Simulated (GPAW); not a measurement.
# HoSb (Fm-3m) in GPAW: equation of state with mBEEF

Aim: the equation of state of HoSb with mBEEF.

All numbers are computed with GPAW 26.7.0; they aren't measurements. Logs are shortened: lines on timing, memory, paths and dates and some standing lists are left out, and cuts for length are marked. The log counts tension as positive stress, the text compression.

### 1 The structure

Symmetry: Fm-3m, No. 225, cubic system. The conventional cell has a = 6.130 Å, b = 6.130 Å, c = 6.130 Å, α = 90.00°, β = 90.00°, γ = 90.00°. Around Ho (site symmetry m-3m) lie 6 Sb at 3.06 Å. Sb (site symmetry m-3m) is surrounded by 6 Ho at 3.06 Å.

### 2 Equation of state, mBEEF, collinear spin, ferromagnetic start

Input file run.py:

```python
from ase.eos import EquationOfState
from ase.io import Trajectory, read
from ase.units import GPa
from gpaw import GPAW, PW

atoms = read('POSCAR')
atoms.set_initial_magnetic_moments([4.0, 0.0])

traj = Trajectory('eos.traj', 'w')
volumes, energies = [], []
for x in [0.94, 0.96, 0.98, 1.0, 1.02, 1.04, 1.06]:
    a = atoms.copy()
    a.set_cell(atoms.cell * x**(1 / 3), scale_atoms=True)
    calc = GPAW(mode=PW(800),
                xc='mBEEF',
                kpts={'size': (5, 5, 5), 'gamma': True},
                occupations={'name': 'fermi-dirac', 'width': 0.05},
                nbands=33,
                convergence={'density': 1e-05, 'energy': 1e-05},
                maxiter=150,
                txt=f'eos-{x:.2f}.txt')
    a.calc = calc
    energies.append(a.get_potential_energy(force_consistent=True))
    volumes.append(a.get_volume())
    p = -a.get_stress()[:3].mean() / GPa
    calc.write(f'eos-{x:.2f}.gpw')
    traj.write(a)
    print(f'{x:.2f} {volumes[-1]:10.4f} A^3 {energies[-1]:14.6f} eV {p:9.3f} GPa', flush=True)

v0, e0, B = EquationOfState(volumes, energies, eos='birchmurnaghan').fit()
print(f'V0 = {v0:.4f} A^3, E0 = {e0:.6f} eV, B0 = {B / GPa:.2f} GPa')
```

Input file POSCAR:

```
HoSb
1.0
    0.0000000000      3.0650000000      3.0650000000
    3.0650000000      0.0000000000      3.0650000000
    3.0650000000      3.0650000000      0.0000000000
Ho Sb
1 1
Direct
    0.0000000000      0.0000000000      0.0000000000
    0.5000000000      0.5000000000      0.5000000000
```

Potentials or basis: GPAW PAW data sets (gpaw-data 1.2.1), pw.

Launch:

```sh
> OMP_NUM_THREADS=1 python run.py
```

Output:

```text
__  _  _
 | _ |_)|_||  |
 |__||  | ||/\| - 26.7.0

Input parameters:
  mode=PW(ecut=800.0),
  convergence={'density': 1e-05, 'energy': 1e-05},
  kpts=MonkhorstPack(size=(5, 5, 5), gamma=True),
  maxiter=150,
  nbands=33,
  occupations=Occupations(name='fermi-dirac', width=0.05),
  xc=XC(name='mBEEF')

Diagonalizing LCAO Hamiltonian
Converting LCAO to pw mode

                Sb

       Ho

Atoms  # Å, Bohr magnetons
|   | symbol |        x |        y |        z |    initial magnetic moments |
|---|--------|----------|----------|----------|-----------------------------|
| 0 |     Ho | 0.000000 | 0.000000 | 0.000000 | ( 0.0000,  0.0000,  4.0000) |
| 1 |     Sb | 3.002431 | 3.002431 | 3.002431 | ( 0.0000,  0.0000,  0.0000) |

Unit cell  # Å
| periodic |        x |        y |        z |  lengths |    angles |
|----------|----------|----------|----------|----------|-----------|
|      yes | 0.000000 | 3.002431 | 3.002431 | 4.246079 | 60.000000 |
|      yes | 3.002431 | 0.000000 | 3.002431 | 4.246079 | 60.000000 |
|      yes | 3.002431 | 3.002431 | 0.000000 | 4.246079 | 60.000000 |

Number of symmetries: 48
Symmetry operations  # r_c * U_cc + t_c -> r_c
|    | kind |            matrix            |
|----|------|------------------------------|
|  0 |  σ   |  1, 0, 0,  1, 0,-1,  1,-1, 0 |
|  1 |  C2  |  1, 0, 0,  1,-1, 0,  1, 0,-1 |
|  2 |  E   |  1, 0, 0,  0, 1, 0,  0, 0, 1 |
|  3 |  σ   |  1, 0, 0,  0, 0, 1,  0, 1, 0 |
|  4 |  C4  |  1, 0,-1,  1, 0, 0,  1,-1, 0 |
|  5 |  S6  |  1, 0,-1,  1,-1, 0,  1, 0, 0 |
|  6 |  σ   |  1, 0,-1,  0, 1,-1,  0, 0,-1 |
|  7 |  C3  |  1, 0,-1,  0, 0,-1,  0, 1,-1 |
|  8 |  S6  |  1,-1, 0,  1, 0, 0,  1, 0,-1 |
|  9 |  C4  |  1,-1, 0,  1, 0,-1,  1, 0, 0 |
| 10 |  C3  |  1,-1, 0,  0,-1, 1,  0,-1, 0 |
| 11 |  σ   |  1,-1, 0,  0,-1, 0,  0,-1, 1 |
| 12 |  σ   |  0, 1, 0,  1, 0, 0,  0, 0, 1 |
| 13 |  C4  |  0, 1, 0,  0, 1,-1, -1, 1, 0 |
| 14 |  C3  |  0, 1, 0,  0, 0, 1,  1, 0, 0 |
| 15 |  S6  |  0, 1, 0, -1, 1, 0,  0, 1,-1 |
| 16 |  C2  |  0, 1,-1,  1, 0,-1,  0, 0,-1 |
| 17 |  σ   |  0, 1,-1,  0, 1, 0, -1, 1, 0 |
| 18 |  S4  |  0, 1,-1,  0, 0,-1,  1, 0,-1 |
| 19 |  C4  |  0, 1,-1, -1, 1, 0,  0, 1, 0 |
| 20 |  C3  |  0, 0, 1,  1, 0, 0,  0, 1, 0 |
| 21 |  σ   |  0, 0, 1,  0, 1, 0,  1, 0, 0 |
| 22 |  S6  |  0, 0, 1,  0,-1, 1, -1, 0, 1 |
| 23 |  C4  |  0, 0, 1, -1, 0, 1,  0,-1, 1 |
| 24 |  S4  |  0, 0,-1,  1, 0,-1,  0, 1,-1 |
| 25 |  C3  |  0, 0,-1,  0, 1,-1,  1, 0,-1 |
| 26 |  C2  |  0, 0,-1,  0,-1, 0, -1, 0, 0 |
| 27 |  S6  |  0, 0,-1, -1, 0, 0,  0,-1, 0 |
| 28 |  S4  |  0,-1, 1,  1,-1, 0,  0,-1, 0 |
| 29 |  C4  |  0,-1, 1,  0, 0, 1, -1, 0, 1 |
| 30 |  C2  |  0,-1, 1,  0,-1, 0,  1,-1, 0 |
| 31 |  σ   |  0,-1, 1, -1, 0, 1,  0, 0, 1 |
| 32 |  C3  |  0,-1, 0,  1,-1, 0,  0,-1, 1 |
| 33 |  S6  |  0,-1, 0,  0, 0,-1, -1, 0, 0 |
| 34 |  S4  |  0,-1, 0,  0,-1, 1,  1,-1, 0 |
| 35 |  C2  |  0,-1, 0, -1, 0, 0,  0, 0,-1 |
| 36 |  C2  | -1, 1, 0,  0, 1, 0,  0, 1,-1 |
| 37 |  S6  | -1, 1, 0,  0, 1,-1,  0, 1, 0 |
| 38 |  S4  | -1, 1, 0, -1, 0, 1, -1, 0, 0 |
| 39 |  C3  | -1, 1, 0, -1, 0, 0, -1, 0, 1 |
| 40 |  S6  | -1, 0, 1,  0, 0, 1,  0,-1, 1 |
| 41 |  C2  | -1, 0, 1,  0,-1, 1,  0, 0, 1 |
| 42 |  C3  | -1, 0, 1, -1, 1, 0, -1, 0, 0 |
| 43 |  S4  | -1, 0, 1, -1, 0, 0, -1, 1, 0 |
| 44 |  C2  | -1, 0, 0,  0, 0,-1,  0,-1, 0 |
| 45 |  i   | -1, 0, 0,  0,-1, 0,  0, 0,-1 |
| 46 |  σ   | -1, 0, 0, -1, 1, 0, -1, 0, 1 |
| 47 |  C2  | -1, 0, 0, -1, 0, 1, -1, 1, 0 |

BZ-sampling:
  Number of BZ points: 125
  Number of IBZ points: 10

  Monkhorst-Pack size: [5, 5, 5]
  Monkhorst-Pack shift: [0, 0, 0]

K-points  # in reciprocal-cell coordinates
|   |                                coordinates |     weight |
|---|--------------------------------------------|------------|
| 0 | (  0.00000000,   0.00000000,   0.00000000) | 0.00800000 |
| 1 | (  0.20000000,   0.20000000,   0.00000000) | 0.04800000 |
| 2 | (  0.20000000,   0.20000000,   0.20000000) | 0.06400000 |
| 3 | (  0.40000000,   0.20000000,  -0.20000000) | 0.19200000 |
| 4 | (  0.40000000,   0.20000000,   0.20000000) | 0.09600000 |
| 5 | (  0.40000000,   0.40000000,  -0.40000000) | 0.19200000 |
| 6 | (  0.40000000,   0.40000000,  -0.20000000) | 0.09600000 |
| 7 | (  0.40000000,   0.40000000,   0.00000000) | 0.04800000 |
| 8 | (  0.40000000,   0.40000000,   0.20000000) | 0.19200000 |
| 9 | (  0.40000000,   0.40000000,   0.40000000) | 0.06400000 |

Plane wave coefficients: 2812
Cutoff: 800.0 eV

Spin-components: 2 (collinear spins)
Bands:           33
Projectors:      14
Spin-degeneracy: 1
Datatype:        complex128

Parallelization:
  kpt:    1
  domain: 1
  band:   1

Density:
  Valence electrons: 36.0
  Components: 2
  Grid points: [28 28 28]
  Charge: 0.0  # |e|

Potential:
  Grid points: [28 28 28]

species:
  Ho:
    name:    Holmium
    Z:       67.0
    valence: 21
    core:    46
    charge:  0.0  # [|e|]
    compensation charges:
      type: gauss
      rc: 0.35  # [Å]
      lmax: 2
    cutoffs:
      filter: 1.17  # [Å]
      core: 1.75  # [Å]
    projectors
    | kind |    occ | energy [eV] | rcut [Å] |
    |------|--------|-------------|----------|
    |   5s |  2.000 |     -50.378 |    1.164 |
    |   6s |  2.000 |      -3.789 |    1.164 |
    |   5p |  6.000 |     -25.868 |    1.164 |
    |   6p |  0.000 |      -1.147 |    1.164 |
    |   5d |  0.000 |      -1.042 |    1.164 |
    |   4f | 11.000 |      -3.138 |    1.164 |
    |    d |        |      26.169 |    1.164 |
    |    f |        |      24.074 |    1.164 |

    Using partial waves for Ho as LCAO basis

  Sb:
    name:    Antimony
    Z:       51.0
    valence: 15
    core:    36
    charge:  0.0  # [|e|]
    compensation charges:
      type: gauss
      rc: 0.36  # [Å]
      lmax: 2
    cutoffs:
      filter: 2.23  # [Å]
      core: 2.23  # [Å]
    projectors
    | kind |    occ | energy [eV] | rcut [Å] |
    |------|--------|-------------|----------|
    |   5s |  2.000 |     -12.815 |    1.154 |
    |   5p |  3.000 |      -4.830 |    1.233 |
    |   4d | 10.000 |     -33.514 |    1.196 |
    |    s |        |      14.396 |    1.154 |
    |    p |        |      22.381 |    1.233 |
    |    d |        |      -6.303 |    1.196 |

    Using partial waves for Sb as LCAO basis

Reference energy: -519588.517760  # eV

eigensolver:
  PPCG
  Converge bands: occupied
  niter=2

density mixing:
  MSR1-Mixer
  Pratt-step length: 0.05
  Maximum mixing coefficient: 0.75
  Old densities: 10
  SVD Regularization: 0.005
  Good broyden scale: 1.0
  Trust region scale: 1.0
  Backstep threshold: 4.0
  History deletion threshold: 6.0
  Fourier metric: weight=20.0, sigma=0.015

occupation numbers:
  Fermi-Dirac:
    width: 0.0500  # eV

poisson solver:
  ecut: 6400.0  # eV

xc functional:
  name: mBEEF with 2 nearest neighbor stencil

convergence criteria:
- Maximum integral of absolute [dens]ity change: 1e-05 electrons / valence electron
- Maximum [total energy] change in last 3 cyles: 1e-05 eV / valence electron
- Maximum integral of absolute [eigenst]ate change: 4e-08 eV^2 / valence electron
maximum number of iterations: 150

SCF iterations
|iter     | |      energy | eigst |  dens |  magmom |
|---------|-|-------------|-------|-------|---------|
|iter:   1| | -405.686636 | +0.31 |       |  +3.8306|
|iter:   2| | -374.564223 | -0.25 | -0.50 |  +3.6432|
|iter:   3| | -375.460249 | -0.73 | -0.89 |  +3.5461|
|iter:   4| | -374.652422 | -1.11 | -0.97 |  +3.5841|
|iter:   5| | -374.378218 | -2.21 | -1.16 |  +3.6140|
|iter:   6| | -374.567334 | -1.91 | -1.38 |  +3.6966|
|iter:   7| | -374.464953 | -1.67 | -1.39 |  +3.7164|
|iter:   8| | -374.460631 | -2.82 | -1.60 |  +3.6778|
|iter:   9| | -374.480150 | -2.59 | -2.13 |  +3.6983|
|iter:  10| | -374.516480 | -3.36 | -2.51 |  +3.7426|
|iter:  11| | -374.536078 | -3.35 | -2.50 |  +3.7540|
|iter:  12| | -374.553864 | -2.91 | -2.77 |  +3.7497|
|iter:  13| | -374.552245 | -3.72 | -2.69 |  +3.7469|
|iter:  14| | -374.553862 | -4.46 | -3.39 |  +3.7494|
|iter:  15| | -374.552967 | -5.19 | -3.55 |  +3.7507|
|iter:  16| | -374.553571 | -5.39 | -3.92 |  +3.7524|
|iter:  17| | -374.553467 | -6.55 | -4.53 |  +3.7525|
|iter:  18| | -374.553501c| -7.66c| -4.74 |  +3.7527|
|iter:  19| | -374.553497c| -7.96c| -5.31c|  +3.7527|

Converged in 19 steps
Energy contributions relative to reference atoms: (reference = -519588.517760)

Energy contributions:
  Kinetic:          10.919270
  Coulomb:         -10.556242
  Zero:              1.006939
  External:          0.000000
  Xc:             -375.871096
  Entropy:          -0.104736
  Spinorbit:         0.000000
  ----------------------------
  Free energy:    -374.605865
  Extrapolated:   -374.553497

dipole moment: (-30.538230, -30.538230, -30.538230)  # |e|*Ang

Total magnetic moment: (0.000000, 0.000000, 3.752745)

Local magnetic moments
|        x |        y |        z |
|----------|----------|----------|
| 0.000000 | 0.000000 | 3.615841 |  # Ho   0
| 0.000000 | 0.000000 | 0.036203 |  # Sb   1

Fermi level: 7.741
Eigenvalues  # (at kpt = [0.000, 0.000, 0.000])
| band index |      eig [eV] | occ [0-1] |      eig [eV] | occ [0-1] |
|------------|---------------|-----------|---------------|-----------|
|          0 |       -40.628 |     1.000 |       -39.149 |     1.000 |
|        ... |               |           |               |           |
|          7 |       -15.276 |     1.000 |       -14.194 |     1.000 |
|          8 |       -15.275 |     1.000 |       -14.194 |     1.000 |
|          9 |        -2.477 |     1.000 |        -2.347 |     1.000 |
|         10 |         3.578 |     1.000 |         7.211 |     1.000 |
|         11 |         4.065 |     1.000 |         7.211 |     1.000 |
|         12 |         4.065 |     1.000 |         7.211 |     1.000 |
[... 8 lines left out ...]
|         21 |         9.726 |     0.000 |        10.102 |     0.000 |
|         22 |         9.726 |     0.000 |        10.102 |     0.000 |
|        ... |               |           |               |           |
|         32 |        21.988 |     0.000 |        22.623 |     0.000 |

No gap
No difference between direct/indirect transitions

Stress tensor  # eV/Ang^3
|         x |         y |         z |
|-----------|-----------|-----------|
| -0.037952 |  0.000000 |  0.000000 |
|  0.000000 | -0.037952 | -0.000000 |
|  0.000000 | -0.000000 | -0.037952 |

# Writing to eos-0.94.gpw (mode='')
```

Run time: 13 min. Hardware: 1 thread of AMD EPYC 9R45 (Zen 5), shared host; peak memory 4.7 GiB.

What came out:

```
Equilibrium volume : 30.05 Å³/atom (rough: see the caveat)
Bulk modulus       : 47 GPa (rough)
```

Energy against volume, from the lowest point:
```
volume (Å³/atom)  energy (meV/atom)
          27.066              52.21
          27.642              32.79
          28.217              18.37
          28.793               8.32
          29.369               2.33
          29.945               0.00
          30.521               1.01
```

Caveat: one-centre terms of the f shell are cut off; the magnetic or orbital state may not be the lowest; the PAW data sets were made with another functional, which shifts forces and pressure a little; spin-orbit coupling is left out, which moves the levels of the heavy elements; without U or exact exchange the f levels are misplaced, which can shift volumes. The state reached can hang on the start; a lower one may exist.
